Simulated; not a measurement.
Crystal: AlPt.

```xyz
2
Lattice="3.0915 0.0000 0.0000 0.0000 3.0915 0.0000 0.0000 0.0000 3.0915" Properties=species:S:1:pos:R:3 pbc="T T T"
Pt    1.5458    1.5458    1.5458
Al    0.0000    0.0000    0.0000
```

Measurements of this composition are mostly on another form, of space group No. 198.

Base run:

```yaml
Program: an electronic-structure code
Functional: LDA
Potentials_or_basis: all-electron LAPW, scalar-relativistic
Cutoff: 230 eV
Density_cutoff: 918 eV
Basis_error_allowed: 0.001 eV/atom
k_mesh: 9 × 9 × 9
Occupations: fermi-dirac, width 0.05 eV
Spin: no spin polarisation
```

Its results: pressure -9.8 GPa.

Q: After a change of settings the same cell gave: pressure -4.6 GPa. Which change was it?
A. functional from LDA to r2SCAN
B. functional from LDA to PBEsol
C. functional from LDA to BLYP

A: A.

Not every run made on this cell is shown here.

Cost: 4 timed runs behind this (inputs of 2 atoms) needed 13 to 16 s of wall time each, on one thread of Arm Neoverse V1. The hosts were shared, so the times are rough. The program was a development build.
